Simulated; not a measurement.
**YAu: checking dH/dP = V**

These are results of DFT PBE, scalar-relativistic, plane waves, PAW, not measurements. Run with 420 eV cutoff, 12×12×12 k-mesh, Gaussian smearing of 0.10 eV, no spin polarisation.

Starting point, cell and atoms relaxed:

```xyz
2
Lattice="3.6045 0.0000 0.0000 0.0000 3.6045 0.0000 0.0000 0.0000 3.6045" Properties=species:S:1:pos:R:3 pbc="T T T"
Y     1.8022    1.8022    1.8022
Au    0.0000    0.0000    0.0000
```

Cell and atoms were relaxed at each target pressure within the start's symmetry (Pm-3m), at zero temperature; other phases can be more stable under pressure. H = E + PV with P the target; E is the free energy at the smearing used, whose derivative the pressure is, per atom and counted from zero pressure. The mesh named is that at zero pressure; some other pressures ran on another.

Spin–orbit coupling is left out, which can shift energies with elements as heavy as these.

| P (GPa) | V (Å³/atom) | E − E0 (meV) | H − H0 (meV) |
| --- | --- | --- | --- |
| 0 | 23.415 | 0.0 | 0.0 |
| 3 | 22.673 | 6.7 | 431.3 |
| 8 | 21.666 | 40.7 | 1122.5 |
| 15 | 20.565 | 118.6 | 2043.9 |
| 30 | 18.867 | 351.7 | 3884.3 |
| 60 | 16.708 | 941.8 | 7198.7 |

Task: Thermodynamics gives dH/dP = V along a relaxed path. Integrate V over P by the trapezoid rule and compare with the computed enthalpies.

Result: With 1 eV/Å³ = 160.22 GPa, each step adds the mean volume times ΔP / 160.22:
| P (GPa) | ∫V dP (meV) | H − H0 (meV) | difference (meV) |
| --- | --- | --- | --- |
| 3 | 431.5 | 431.3 | 0.2 |
| 8 | 1123.3 | 1122.5 | 0.9 |
| 15 | 2045.9 | 2043.9 | 1.9 |
| 30 | 3891.7 | 3884.3 | 7.4 |
| 60 | 7222.3 | 7198.7 | 23.6 |

V(P) curves upward, so the trapezoid rule runs high; integrating a smooth curve through the same points puts that excess at about 24.0 meV at 60 GPa, against the 23.6 meV found.

Task: At 60 GPa, how much of the enthalpy change is stored energy and how much is the PV term?

Result: E rises by 942 meV/atom and PV is 60 × 16.708 / 160.22 = 6257 meV/atom, so PV makes 87 % of ΔH. So between rival structures at high pressure a small difference in volume can outweigh the difference in energy: 1 % of this volume is worth 62.6 meV/atom at this pressure.

Task: What bulk modulus do the lowest pressures give?

Result: From the pressures that the runs reached, -3.01 GPa (24.315 Å³) and 3.00 GPa (22.673 Å³), B = −ΔP/Δln V = 6.01 / 0.0699 = 86 GPa, a mean over that range.

Timing: 7 of the runs behind this (inputs of 2 atoms) needed 13 to 49 s of wall time each (median 14 s), on one thread of Intel Xeon at 2.5 GHz (Skylake/Cascade Lake), where recorded. Of these: PBE cell relaxation, 49 s. Launch command of the longest: `dft run input.yaml --threads 1 --pin off --max-ram 2560MiB --backend cpu --events-out ev --progress --plain --runs-dir out`. Some hosts were shared, and the program was a development build.
